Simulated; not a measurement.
# BP with Hf replacing B, one structure, two calculations

Cell: a supercell of BP (zinc blende type, F-43m) built from an entry of the Crystallography Open Database (COD), with the ions relaxed around the defect (PBE).

Space group Imm2 (No. 44); a = 9.6266, b = 9.6266, c = 13.6140 Å.

```csv
site,Wyckoff,site symmetry,x,y,z
Hf,2a,mm2,0.0000,0.0000,0.9737
B2,4c,.m.,0.3400,0.0000,0.0041
B4,8e,1,0.1694,0.1724,0.8308
B5,4d,m..,0.5000,0.1674,0.8346
B7,8e,1,0.3319,0.3333,0.6685
B9,4d,m..,0.0000,0.3335,0.6678
B13,4c,.m.,0.3332,0.0000,0.6674
B15,2a,mm2,0.0000,0.0000,0.6674
B16,4d,m..,0.5000,0.1636,0.5011
B17,8e,1,0.8336,0.1665,0.5011
B25,4c,.m.,0.6671,0.0000,0.3343
B26,2a,mm2,0.0000,0.0000,0.3343
P28,4c,.m.,0.2151,0.0000,0.8954
P29,2b,mm2,0.5000,0.0000,0.9199
P31,8e,1,0.3339,0.1694,0.7493
P33,4d,m..,0.0000,0.1659,0.7505
P34,4d,m..,0.5000,0.3185,0.5928
P35,8e,1,0.8332,0.3325,0.5846
P40,2b,mm2,0.5000,0.0000,0.5837
P41,4c,.m.,0.8332,0.0000,0.5842
P43,8e,1,0.6671,0.1658,0.4181
P44,4d,m..,0.0000,0.1664,0.4176
P52,4c,.m.,0.8338,0.0000,0.2510
P54,2b,mm2,0.5000,0.0000,0.2512
```

One atom of each set is listed; the run and its k-mesh use a cell of 54 atoms with edges of 9.63, 9.63, 9.63 Å.

First run. All values are calculated (DFT, PBE, plane waves and PAW, scalar-relativistic, collinear spin, 420 eV cutoff, Γ-centred 3×3×3 k-points, Fermi–Dirac smearing 0.01 eV), not measured. Start moments as typed (μB): 1 on each Hf, none on the rest.

```
site  V_zz (10²¹ V/m²)     η
  Hf             15.59  0.50
  B2              0.43  0.56
  B4              0.37  0.41
 B16             -0.10  0.62
 P28             -9.81  0.15
 P29             -0.95  0.13
 P31             -0.93  0.23
 P33             -0.87  0.21
 P34             -6.71  0.17
 P35              0.47  0.57
 P40              0.56  0.73
 P43              0.60  0.73
 P52              0.25  0.91
 P54             0.083  0.80
```

Second run. The same atoms and settings, except that the functional is r2SCAN and the cutoff is 500 eV.

(1) What does the second run give?

Answers

(1) 

```
site   V_zz     η  change of V_zz
  Hf  16.12  0.57           +0.53
  B2   0.44  0.56           +0.01
  B4   0.38  0.44           +0.01
 B16  -0.11  0.58           -0.01
 P28  -9.98  0.15           -0.17
 P29  -0.99  0.23           -0.04
 P31  -0.93  0.24            0.00
 P33  -0.88  0.26           -0.01
 P34  -6.81  0.17           -0.10
 P35   0.48  0.58           +0.01
 P40   0.56  0.86            0.00
 P43   0.63  0.69           +0.03
 P52   0.24  1.00           -0.01
 P54  0.094  0.76           +0.01
```

The largest change of V_zz is on Hf, from 15.59 to 16.12. In per cent, |V_zz| changes by +3 on Hf, +1 to +2 on P (all sites that start above 2). The table leaves out 10 of the 24 sites, with |V_zz| up to 0.24; their tensors move by 0.01 at most along any direction. The statements above cover all sites.

The defect repeats with the cell of 54 atoms, so it feels its images: sites between two images don't show the values beside a lone defect, and zeros or small values of η there can come from the images' arrangement. The defect cell has no gap above 0.1 eV on its mesh, so the values can hang on the smearing and the k-mesh. Without spin–orbit coupling the gradients at and beside Hf can be off by some per cent, at some sites by more. The start moments die out, and the run ends without spin.
For the first run: The centre was started off its lattice site, so that it could distort. The cell keeps the host's lattice, where the PBE pressure is 7 GPa.
For the second run: The program didn't check the stability of this electronic state in full, so a lower one may lie near. The cell keeps the host's lattice, where the r2SCAN pressure is 5 GPa.

Cost: of two timed runs behind this (inputs of 54 atoms), the shorter took 3.3 min of wall time and the longer 8 min, on 4 threads of Intel Xeon Platinum 8375C (Ice Lake). Launch command: `dft run input.yaml --threads 4 --pin off --max-ram 8192MiB --backend cpu --events-out ev --progress --plain --runs-dir out`. The machines were shared, and the program was a development build.
